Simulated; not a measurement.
KCaCl3: moving Cl off its site

KCaCl3, Pm-3m, a = 5.306 Å. The structure is a Materials Project entry; whether it is the stable form wasn't checked. The program: PBEsol, PAW, 420 eV, Γ-centred 4×4×4 mesh on 5 atoms, Gaussian smearing 0.05 eV; no spin polarisation.

```
CELL_PARAMETERS angstrom
5.30577 0.00000 0.00000
0.00000 5.30577 0.00000
0.00000 0.00000 5.30577
ATOMIC_POSITIONS crystal
K 0.00000 0.00000 0.00000
Ca 0.50000 0.50000 0.50000
Cl 0.00000 0.50000 0.50000
Cl 0.50000 0.00000 0.50000
Cl 0.50000 0.50000 0.00000
```

Atom 3 (Cl) moves by x along the unit vector (0.000, -0.707, -0.707), with its periodic images; all else is held. y is the free energy of the cell over the start, F the force along the path summed over the moved atoms. Symmetry makes y even in x.

```
 x (Å) y (meV) F (eV/Å)
-0.600        ?         ?
-0.300     15.3      0.11
 0.000      0.0      0.00
 0.075      0.9     -0.02
 0.150      3.5     -0.05
 0.225      8.2     -0.08
 0.375     25.5     -0.16
 0.450     39.5     -0.22
 0.525     58.3     -0.29
```

Fit y = c2 x² + c4 x⁴ to the energies of the other rows, give the force constant, and predict energy and force of the missing row.

Least squares on the rows shown. y = 150.0 x² + 223.0 x⁴. The force constant is 2 c2 = 0.300 eV/Å² (for all images moving together, not for a lone atom). The force −dy/dx at the missing row is 0.37 eV/Å (computed 0.38). At x = -0.600 the fit asked for gives 82.9 meV. The run gave 83.0 meV, so the fit is 0.1 meV too low, a small miss on the scale of the series.

Symmetry holds off the tilts and polar distortions that many cubic perovskites undergo.

Cost: 9 runs of about 1.9 core-minutes in all, on Intel Xeon Processor @ 2.50GHz (Skylake/Cascade Lake) (shared hosts).